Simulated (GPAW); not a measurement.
The system is Au.

```
CELL_PARAMETERS angstrom
2.90000 0.00000 0.00000
-1.45000 2.51147 0.00000
0.00000 0.00000 4.88000
ATOMIC_POSITIONS crystal
Au 0.66667 0.33333 0.25000
Au 0.33333 0.66667 0.75000
```

This isn't the form of Au at room conditions, which is fcc.

* Program: GPAW 26.7.0
* Task: relaxation of cell and atoms
* Functional: PBEsol
* Potentials or basis: PAW data sets generated in the run's folder for this functional
* Cutoff: 600 eV
* Basis: pw
* k mesh: 9 × 9 × 5
* Occupations: fermi-dirac, width 0.05 eV
* Spin: no spin polarisation

At the start: pressure -4.3 GPa; volume 17.77 Å³/atom.

Q: How do energy, volume and symmetry change on relaxing?

A: Over 6 steps the energy falls by 6.9 meV/atom and the volume is 17.30 Å³/atom (-2.6 %); space group P6_3/mmc (No. 194, to 0.05 Å).

Step by step:
```
step  energy change (eV)  largest force (eV/Å)  pressure (GPa)  volume (Å³)
   1              0.0000                0.0000           -4.32        35.54
   2             -0.0081                0.0000           -2.77        35.18
   3             -0.0134                0.0000            0.22        34.55
   4             -0.0135                0.0000            0.06        34.58
   5             -0.0137                0.0000           -0.16        34.62
   6             -0.0138                0.0000           -0.10        34.60
```

Final structure:
```
CELL_PARAMETERS angstrom
2.88229 0.00000 0.00000
-1.44115 2.49614 0.00000
0.00000 0.00000 4.80964
ATOMIC_POSITIONS crystal
Au 0.66667 0.33333 0.25000
Au 0.33333 0.66667 0.75000
```

Caveat: with this Au data set, volumes or pressures lay over 1.5 % or 2 GPa off other programs in two to four cells of ten; the real-space grid changes only in steps as the cell moves.

Time and hardware: the PBEsol cell relaxation behind this (2 atoms in its input) took 71 s of wall time on one thread of Intel Xeon 6975P-C (Granite Rapids). The host was shared with other jobs.
